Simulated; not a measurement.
**ZrPt3: what symmetry allows forces and stress to be**

```
Zr Pt
1.0
     3.72227    0.00000    0.00000
     0.00000    3.72227    0.00000
     0.00000    0.00000    4.08137
Zr Pt
1 3
Direct
  0.00000 0.00000 0.00000
  0.00000 0.50000 0.55317
  0.50000 0.00000 0.44683
  0.50000 0.50000 0.00000
```

Computed with an electronic-structure code, DFT PBE, scalar-relativistic, plane waves, PAW.

Cutoff 420 eV; k points 10×10×10 on the computed 4-atom cell (Γ-centred); Gaussian smearing, width 0.10 eV; no spin polarisation.

This distorted cell has space group P-4m2, with 8 operations.

Q: Without a calculation: in which directions can each atom feel a force?

A: A force must be left unchanged by every operation that keeps its atom in place, so it lies in the space that those operations leave fixed. Atoms that the group maps onto each other feel forces of one size.
```tsv
atom	site symmetry	operations at the site	equivalent to atom	allowed force (Cartesian)
Zr1	-4m2	8	1	none
Pt2	2mm.	4	2	along (0.00, 0.00, 1.00)
Pt3	2mm.	4	2	along (0.00, 0.00, 1.00)
Pt4	-4m2	8	4	none
```

That leaves 1 independent force component of 12. A relaxation in this cell that keeps the symmetry moves the atoms in these directions alone.

Q: And the stress tensor?

A: It must be invariant under the point group, which leaves 2 independent components: yz, xz, xy vanish; xx = yy.

Q: Do the computed values obey this?

A: Yes. Forces (eV/Å):
```
Zr1  0.000  0.000  0.000
Pt2  0.000  0.000 -3.180
Pt3  0.000  0.000  3.180
Pt4  0.000  0.000  0.000
```

Stress (GPa, compression positive, xx yy zz yz xz xy): 64.77 64.77 49.34 0.00 0.00 0.00. The program imposes the same operations on density, forces and stress, so this confirms the analysis and is no independent test of the calculation.

Spin–orbit coupling is left out, which can shift energies with elements as heavy as these.

The PBE single point behind this (4 atoms in its input) took 11 s of wall time on one thread (processor not recorded). Launch command: `dft run input.yaml --threads 1 --pin off --max-ram 1331MiB --backend cpu --events-out ev --progress --plain --runs-dir out`. The program was a development build.
